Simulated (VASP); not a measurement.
# LiAu (Pm-3m) in VASP: a series of runs, part 2 of 2

VASP 6.6.1. Earlier steps stand in the parts before.

## (4) Single point, PBEsol

This run uses another cell than the first one, of 14.67 Å³/atom, 1.027 times its volume.

INCAR reads:

```
SYSTEM = LiAu
PREC     = Accurate       ! precision mode
ENCUT    = 520            ! plane-wave cutoff, eV
EDIFF    = 1E-6           ! SCF threshold, eV
ISMEAR   = 0              ! smearing method
SIGMA    = 0.1            ! smearing width, eV
LREAL    = .FALSE.        ! projectors in reciprocal space
LASPH    = .TRUE.         ! aspherical terms in the spheres
NELM     = 80             ! most SCF steps
ALGO     = Fast           ! electronic algorithm
ISIF     = 2              ! what is computed and relaxed
LWAVE    = .FALSE.        ! write WAVECAR
LCHARG   = .FALSE.        ! write CHGCAR
GGA      = PS             ! functional
NBANDS   = 14             ! bands
```

KPOINTS reads:

```
regular mesh
0
G
  6 6 6
  0 0 0
```

POSCAR reads:

```
LiAu
1.0
    3.0839482400      0.0000000000      0.0000000000
    0.0000000000      3.0839482400      0.0000000000
    0.0000000000      0.0000000000      3.0839482400
Li Au
1 1
Direct
    0.0000000000      0.0000000000      0.0000000000
    0.5000000000      0.5000000000      0.5000000000
```

Potentials or basis: VASP PAW PBE potentials, release 64 (Li_sv, Au).

Started as:

```console
> cat potpaw_PBE.64/Li_sv/POTCAR potpaw_PBE.64/Au/POTCAR > POTCAR
> mpirun -np 1 vasp_std > vasp.out
```

OUTCAR:

```text
SYSTEM = LiAu
   PREC = Accurate
   ENCUT = 520
   EDIFF = 1E-6
   ISMEAR = 0
   LREAL = .FALSE.
   LASPH = .TRUE.
   NELM = 80
   ISIF = 2
   GGA = PS

 ion  position               nearest neighbor table
   1  0.000  0.000  0.000-   2 2.67   2 2.67   2 2.67   2 2.67   2 2.67   2 2.67   2 2.67   2 2.67

   2  0.500  0.500  0.500-   1 2.67   1 2.67   1 2.67   1 2.67   1 2.67   1 2.67   1 2.67   1 2.67

  LATTYP: Found a simple cubic cell.
 ALAT       =     3.0839482400

  Lattice vectors:

 A1 = (   3.0839482400,   0.0000000000,   0.0000000000)
 A2 = (   0.0000000000,   3.0839482400,   0.0000000000)
 A3 = (   0.0000000000,   0.0000000000,   3.0839482400)

Analysis of symmetry for initial positions (statically):
=====================================================================
 Subroutine PRICEL returns:
 Original cell was already a primitive cell.

 Routine SETGRP: Setting up the symmetry group for a
 simple cubic supercell.

 Subroutine GETGRP returns: Found 48 space group operations
 (whereof 48 operations were pure point group operations)
 out of a pool of 48 trial point group operations.

The static configuration has the point symmetry O_h .

Analysis of symmetry for dynamics (positions and initial velocities):
=====================================================================
 Subroutine PRICEL returns:
 Original cell was already a primitive cell.

 Routine SETGRP: Setting up the symmetry group for a
 simple cubic supercell.

 Subroutine GETGRP returns: Found 48 space group operations
 (whereof 48 operations were pure point group operations)
 out of a pool of 48 trial point group operations.

The dynamic configuration has the point symmetry O_h .

 Subroutine INISYM returns: Found 48 space group operations
 (whereof 48 operations are pure point group operations),
 and found     1 'primitive' translations

----------------------------------------------------------------------------------------

                                     Primitive cell

  volume of cell :      29.3306

[... 116 lines left out ...]
 Gauss-broadening in eV      SIGMA  =   0.10
  energy-cutoff  :      520.00
  volume of cell :       29.33
 maximum number of plane-waves:       840
 NGX is ok and might be reduce to    24
   NGX = 11   NGY = 11   NGZ = 11

 number of electron      13.9999995 magnetization

 Free energy of the ion-electron system (eV)
  ---------------------------------------------------
  ext. energy  EPLUGINS =         0.00000000
  ---------------------------------------------------
  free energy    TOTEN  =        -6.85105961 eV

  energy without entropy =       -6.84533572  energy(sigma->0) =       -6.84819766

 E-fermi :   5.7836     XC(G=0): -11.0139

 val. band max:        5.7459430731   @ k =   0.5000   0.1667   0.1667
 cond. band min:       5.8049847235   @ k =   0.5000   0.3333   0.0000
 fundamental gap:      0.0590416504
 Fermi energy:         5.7835583267

 k-point     1 :       0.0000    0.0000    0.0000
  band No.  band energies     occupation
      1     -38.6525      2.00000
      2      -1.5148      2.00000
      3       0.7419      2.00000
      4       0.7419      2.00000
      5       3.0935      2.00000
      6       3.0935      2.00000
      7       3.0935      2.00000
      8      13.1531      0.00000
      9      13.1531      0.00000
     10      13.1531      0.00000
     11      19.6798      0.00000
     12      19.6798      0.00000
     13      22.1972      0.00000
     14      27.0080      0.00000
[... 309 lines left out ...]
      1     -38.6318      2.00000
      2       0.7287      2.00000
      3       0.7287      2.00000
      4       0.7287      2.00000
      5       3.9400      2.00000
      6       3.9400      2.00000
      7      10.5122      0.00000
      8      10.5122      0.00000
      9      10.5122      0.00000
     10      11.4823      0.00000
     11      14.1692      0.00000
     12      14.1692      0.00000
     13      14.1692      0.00000
     14      16.6205      0.00000

------------------------ aborting loop because EDIFF is reached ----------------------------------------

  FORCE on cell =-STRESS in cart. coord.  units (eV):
  Direction    XX          YY          ZZ          XY          YZ          ZX
  --------------------------------------------------------------------------------------
  -------------------------------------------------------------------------------------
  Total       -0.0365517     -0.0365517     -0.0365517      0.0000000      0.0000000      0.0000000
  in kB       -1.9966252     -1.9966252     -1.9966252      0.0000000      0.0000000      0.0000000
  external PRESSURE =      -1.9966252 kB  Pullay stress =       0.0000000 kB

 VOLUME and BASIS-vectors are now :
 -----------------------------------------------------------------------------
  energy-cutoff  :      520.00
  volume of cell :       29.33
      direct lattice vectors                 reciprocal lattice vectors
     3.083948240  0.000000000  0.000000000     0.324259657  0.000000000  0.000000000
     0.000000000  3.083948240  0.000000000     0.000000000  0.324259657  0.000000000
     0.000000000  0.000000000  3.083948240     0.000000000  0.000000000  0.324259657

 POSITION                                       TOTAL-FORCE (eV/Angst)
 -----------------------------------------------------------------------------------
      0.00000      0.00000      0.00000         0.000000      0.000000      0.000000
      1.54197      1.54197      1.54197         0.000000      0.000000      0.000000
 -----------------------------------------------------------------------------------
    total drift:                                0.000000     -0.000000     -0.000000

  FREE ENERGIE OF THE ION-ELECTRON SYSTEM (eV)
  ---------------------------------------------------
  free  energy   TOTEN  =        -6.8510596066 eV

  energy  without entropy=       -6.8453357180  energy(sigma->0) =       -6.84819766
```

OSZICAR:

```text
N       E                     dE             d eps       ncg     rms          rms(c)
DAV:   1     0.589143693501E+02    0.58914E+02   -0.62556E+03   560   0.974E+02
DAV:   2    -0.599035726243E+01   -0.64905E+02   -0.59912E+02   680   0.199E+02
DAV:   3    -0.763568812108E+01   -0.16453E+01   -0.16354E+01   672   0.294E+01
DAV:   4    -0.767106817924E+01   -0.35380E-01   -0.35368E-01   672   0.428E+00
DAV:   5    -0.767184353868E+01   -0.77536E-03   -0.77535E-03   668   0.572E-01    0.610E+00
RMM:   6    -0.687861064969E+01    0.79323E+00   -0.17056E+00   587   0.881E+00    0.308E+00
RMM:   7    -0.685915693486E+01    0.19454E-01   -0.35300E-02   665   0.151E+00    0.172E+00
RMM:   8    -0.685143992187E+01    0.77170E-02   -0.81914E-03   659   0.758E-01    0.152E-01
RMM:   9    -0.685091739542E+01    0.52253E-03   -0.32282E-03   701   0.411E-01    0.651E-02
RMM:  10    -0.685101499851E+01   -0.97603E-04   -0.79588E-04   738   0.183E-01    0.633E-02
RMM:  11    -0.685105864516E+01   -0.43647E-04   -0.25944E-04   743   0.913E-02    0.102E-01
RMM:  12    -0.685105684173E+01    0.18034E-05   -0.67488E-05   714   0.529E-02    0.165E-02
RMM:  13    -0.685105877780E+01   -0.19361E-05   -0.19680E-05   664   0.281E-02    0.611E-03
RMM:  14    -0.685105960662E+01   -0.82883E-06   -0.66773E-06   503   0.136E-02
   1 F= -.68510596E+01 E0= -.68481977E+01  d E =-.572389E-02
```

stdout:

```text
POSCAR found type information on POSCAR LiAu
 POSCAR found :  2 types and       2 ions
 scaLAPACK will be used
 -----------------------------------------------------------------------------
|                                                                             |
|                                                                             |
|     You enforced a specific xc type in the INCAR file but a different       |
|     I HOPE YOU KNOW WHAT YOU ARE DOING!                                     |
|                                                                             |
 -----------------------------------------------------------------------------

 LDA part: xc-table for (Slater+PW92), standard interpolation
 POSCAR, INCAR and KPOINTS ok, starting setup
 FFT: planning ... GRIDC
 FFT: planning ... GRID_SOFT
 FFT: planning ... GRID
 WAVECAR not read
 entering main loop
WARNING in EDDRMM: call to ZHEGV failed, returncode =   8  4      2
```

It took 5.6 s on 1 thread of Intel Xeon 6975P-C (Granite Rapids), shared host; peak memory 0.13 GiB.

Results:

| Quantity | Value |
| --- | --- |
| Free energy | -6.8511 eV |
| Band gap on the k mesh | none (metal or under the smearing width) |

Levels at points of the mesh, in eV from the Fermi level:
```
           k point  band 3  band 4  band 5  band 6  band 7  band 8  band 9  band 10  band 11  band 12
(0.00, 0.00, 0.00)   -5.04   -5.04   -2.69   -2.69   -2.69    7.37    7.37     7.37    13.90    13.90
(0.50, 0.00, 0.00)   -4.76   -3.62   -3.62   -2.60   -1.16   -0.84   11.78    12.77    12.77    13.16
(0.50, 0.50, 0.00)   -4.73   -3.39   -3.39   -1.90    0.27    0.27    1.98     9.10    12.33    14.87
(0.50, 0.50, 0.50)   -5.05   -5.05   -1.84   -1.84    4.73    4.73    4.73     5.70     8.39     8.39
```

Caveat: the cutoff is under 1.25 times the usual one of these potentials, so pressure, stress and relaxed cells hold a basis-set (Pulay) error; the PAW data sets were made with another functional, which shifts forces and pressure a little. Spin-orbit coupling is left out, which matters for the levels of Au.

## (5) Single point, PBEsol

INCAR reads:

```
PREC     = Accurate       # precision mode
ENCUT    = 520            # plane-wave cutoff, eV
EDIFF    = 1E-6           # SCF threshold, eV
ISMEAR   = -5             # smearing method
SIGMA    = 0.1            # smearing width, eV
LREAL    = False          # projectors in reciprocal space
LASPH    = True           # aspherical terms in the spheres
NELM     = 80             # most SCF steps
ALGO     = Normal         # electronic algorithm
ISIF     = 2              # what is computed and relaxed
LWAVE    = False          # write WAVECAR
LCHARG   = True           # write CHGCAR
GGA      = PS             # functional
LELF     = True           # ELF
LVHAR    = True         
NBANDS   = 14             # bands
```

KPOINTS reads:

```
regular mesh
0
Gamma
  14 14 14
```

POSCAR reads:

```
LiAu
1.0
    3.0565818614      0.0000000000      0.0000000000
    0.0000000000      3.0565818614      0.0000000000
    0.0000000000      0.0000000000      3.0565818614
Li Au
1 1
Direct
    0.0000000000      0.0000000000      0.0000000000
    0.5000000000      0.5000000000      0.5000000000
```

Potentials or basis: VASP PAW PBE potentials, release 64 (Li_sv, Au).

Started as:

```console
> cat potpaw_PBE.64/Li_sv/POTCAR potpaw_PBE.64/Au/POTCAR > POTCAR
> mpirun -np 1 vasp_std > vasp.out
```

OUTCAR:

```text
PREC = Accurate
   ENCUT = 520
   EDIFF = 1E-6
   ISMEAR = -5
   LREAL = False
   LASPH = True
   NELM = 80
   ISIF = 2
   GGA = PS

 ion  position               nearest neighbor table
   1  0.000  0.000  0.000-   2 2.65   2 2.65   2 2.65   2 2.65   2 2.65   2 2.65   2 2.65   2 2.65

   2  0.500  0.500  0.500-   1 2.65   1 2.65   1 2.65   1 2.65   1 2.65   1 2.65   1 2.65   1 2.65

  LATTYP: Found a simple cubic cell.
 ALAT       =     3.0565818614

  Lattice vectors:

 A1 = (   3.0565818614,   0.0000000000,   0.0000000000)
 A2 = (   0.0000000000,   3.0565818614,   0.0000000000)
 A3 = (   0.0000000000,   0.0000000000,   3.0565818614)

Analysis of symmetry for initial positions (statically):
=====================================================================
 Subroutine PRICEL returns:
 Original cell was already a primitive cell.

 Routine SETGRP: Setting up the symmetry group for a
 simple cubic supercell.

 Subroutine GETGRP returns: Found 48 space group operations
 (whereof 48 operations were pure point group operations)
 out of a pool of 48 trial point group operations.

The static configuration has the point symmetry O_h .

Analysis of symmetry for dynamics (positions and initial velocities):
=====================================================================
 Subroutine PRICEL returns:
 Original cell was already a primitive cell.

 Routine SETGRP: Setting up the symmetry group for a
 simple cubic supercell.

 Subroutine GETGRP returns: Found 48 space group operations
 (whereof 48 operations were pure point group operations)
 out of a pool of 48 trial point group operations.

The dynamic configuration has the point symmetry O_h .

 Subroutine INISYM returns: Found 48 space group operations
 (whereof 48 operations are pure point group operations),
 and found     1 'primitive' translations

----------------------------------------------------------------------------------------

                                     Primitive cell

[... 123 lines left out ...]
 non-spin polarized calculation
 Fermi weights with tetrahedron method with Bloechl corrections
  energy-cutoff  :      520.00
  volume of cell :       28.56
 maximum number of plane-waves:       804
 NGX is ok and might be reduce to    24
   NGX = 11   NGY = 11   NGZ = 11

 number of electron      14.0000005 magnetization

 Free energy of the ion-electron system (eV)
  ---------------------------------------------------
  ext. energy  EPLUGINS =         0.00000000
  ---------------------------------------------------
  free energy    TOTEN  =        -6.89499959 eV

  energy without entropy =       -6.89499959  energy(sigma->0) =       -6.89499959

 E-fermi :   6.4057     XC(G=0): -11.1551

 val. band max:        6.4989366851   @ k =   0.5000   0.5000   0.0714
 cond. band min:       6.3024408296   @ k =   0.5000   0.3571   0.0714
 fundamental gap:     -0.1964958555
 Fermi energy:         6.4056803694

 k-point     1 :       0.0000    0.0000    0.0000
  band No.  band energies     occupation
      1     -38.3351      2.00000
      2      -1.3906      2.00000
      3       0.8391      2.00000
      4       0.8391      2.00000
      5       3.2984      2.00000
      6       3.2984      2.00000
      7       3.2984      2.00000
      8      13.5125      0.00000
      9      13.5125      0.00000
     10      13.5125      0.00000
     11      20.1780      0.00000
     12      20.1780      0.00000
     13      22.9106      0.00000
     14      27.4782      0.00000
[... 377 lines left out ...]
      1     -38.3248      2.00000
      2       0.4125      2.00000
      3       1.5295      2.00000
      4       1.8831      2.00000
      5       2.5696      2.00000
      6       3.0215      2.00000
      7       3.1276      2.00000
      8       8.2085      0.00000
      9      13.2809      0.00000
     10      17.0461      0.00000
     11      17.6138      0.00000
     12      21.8758      0.00000
     13      22.3536      0.00000
     14      23.4537      0.00000

 [... further k-points ...]

------------------------ aborting loop because EDIFF is reached ----------------------------------------

  FORCE on cell =-STRESS in cart. coord.  units (eV):
  Direction    XX          YY          ZZ          XY          YZ          ZX
  --------------------------------------------------------------------------------------
  -------------------------------------------------------------------------------------
  Total        0.0592954      0.0592954      0.0592954     -0.0000000     -0.0000000     -0.0000000
  in kB        3.3267735      3.3267735      3.3267735     -0.0000000     -0.0000000     -0.0000000
  external PRESSURE =       3.3267735 kB  Pullay stress =       0.0000000 kB

 VOLUME and BASIS-vectors are now :
 -----------------------------------------------------------------------------
  energy-cutoff  :      520.00
  volume of cell :       28.56
      direct lattice vectors                 reciprocal lattice vectors
     3.056581861  0.000000000  0.000000000     0.327162839  0.000000000  0.000000000
     0.000000000  3.056581861  0.000000000     0.000000000  0.327162839  0.000000000
     0.000000000  0.000000000  3.056581861     0.000000000  0.000000000  0.327162839

 POSITION                                       TOTAL-FORCE (eV/Angst)
 -----------------------------------------------------------------------------------
      0.00000      0.00000      0.00000         0.000000      0.000000      0.000000
      1.52829      1.52829      1.52829         0.000000      0.000000      0.000000
 -----------------------------------------------------------------------------------
    total drift:                                0.000000     -0.000000     -0.000000

  FREE ENERGIE OF THE ION-ELECTRON SYSTEM (eV)
  ---------------------------------------------------
  free  energy   TOTEN  =        -6.8949995874 eV

  energy  without entropy=       -6.8949995874  energy(sigma->0) =       -6.89499959
```

OSZICAR:

```text
N       E                     dE             d eps       ncg     rms          rms(c)
DAV:   1     0.566261343133E+02    0.56626E+02   -0.62859E+03  3384   0.974E+02
DAV:   2    -0.621001692877E+01   -0.62836E+02   -0.59019E+02  4218   0.198E+02
DAV:   3    -0.774877540919E+01   -0.15388E+01   -0.15298E+01  4266   0.280E+01
DAV:   4    -0.777566953570E+01   -0.26894E-01   -0.26811E-01  4028   0.399E+00
DAV:   5    -0.777623375275E+01   -0.56422E-03   -0.56344E-03  4176   0.505E-01    0.638E+00
DAV:   6    -0.692431241657E+01    0.85192E+00   -0.41804E+00  3720   0.137E+01    0.321E+00
DAV:   7    -0.690466476395E+01    0.19648E-01   -0.45099E-02  3750   0.189E+00    0.165E+00
DAV:   8    -0.689527419078E+01    0.93906E-02   -0.26553E-03  4346   0.401E-01    0.151E-01
DAV:   9    -0.689500632614E+01    0.26786E-03   -0.48147E-04  4096   0.173E-01    0.275E-02
DAV:  10    -0.689498946576E+01    0.16860E-04   -0.29147E-05  4762   0.425E-02    0.124E-02
DAV:  11    -0.689499870070E+01   -0.92349E-05   -0.75060E-06  3822   0.228E-02    0.220E-03
DAV:  12    -0.689499958745E+01   -0.88675E-06   -0.15270E-07  2184   0.352E-03
   1 F= -.68949996E+01 E0= -.68949996E+01  d E =0.000000E+00
```

stdout:

```text
POSCAR found type information on POSCAR LiAu
 POSCAR found :  2 types and       2 ions
 scaLAPACK will be used
 -----------------------------------------------------------------------------
[... 23 lines left out ...]
|     Tetrahedron method does not include variations of the Fermi             |
|     occupations, so forces and stress will be inaccurate. We suggest        |
|     using a different smearing scheme ISMEAR = 1 or 2 for metals in         |
|     relaxations.                                                            |
|                                                                             |
 -----------------------------------------------------------------------------
```

Wall time 14 s (1 thread of Intel Xeon 6975P-C (Granite Rapids), shared host); peak memory 0.16 GiB.

Results:

| Item | Value |
| --- | --- |
| Free energy | -6.8950 eV |
| Band gap on the k mesh | none (metal or under the smearing width) |

Levels at points of the mesh, in eV from the Fermi level:
```tsv
k point	band 4	band 5	band 6	band 7	band 8	band 9	band 10	band 11
(0.00, 0.00, 0.00)	-5.57	-3.11	-3.11	-3.11	7.11	7.11	7.11	13.77
(0.50, 0.00, 0.00)	-4.08	-4.08	-3.01	-1.55	-1.19	11.50	12.62	12.62
(0.50, 0.50, 0.00)	-3.84	-3.84	-2.29	-0.13	-0.13	1.74	8.98	12.12
(0.50, 0.50, 0.50)	-5.57	-2.23	-2.23	4.43	4.43	4.43	5.60	8.20
```

Caveat: the cutoff is under 1.25 times the usual one of these potentials, so pressure, stress and relaxed cells hold a basis-set (Pulay) error; the PAW data sets were made with another functional, which shifts forces and pressure a little; tetrahedron occupations give inexact forces and stress in metals.

## (6) The runs side by side

```tsv
task	cell	k mesh	cutoff (eV)	smearing	gap on the mesh (eV)
single point	Pm-3m, 14.28 Å³/atom	14 × 14 × 14	520	gaussian 0.1 eV	none
relaxation of cell and atoms	relaxed	14 × 14 × 14	600	gaussian 0.1 eV	none
single point	Pm-3m, 14.67 Å³/atom	6 × 6 × 6	520	gaussian 0.1 eV	none
single point	Pm-3m, 14.28 Å³/atom	14 × 14 × 14	520	tetrahedron	none
```

Alike in all rows: level PBEsol; potentials or basis VASP PAW PBE potentials, release 64 (Li_sv, Au); no spin polarisation.

Every run on the cell as given and a fine mesh finds a metal.

Caveats: the cutoff is under 1.25 times the usual one of these potentials, so pressure, stress and relaxed cells hold a basis-set (Pulay) error; the PAW data sets were made with another functional, which shifts forces and pressure a little; tetrahedron occupations give inexact forces and stress in metals (some runs).

Total energies depend on the potentials used, so only differences within one code and one set of settings carry meaning.
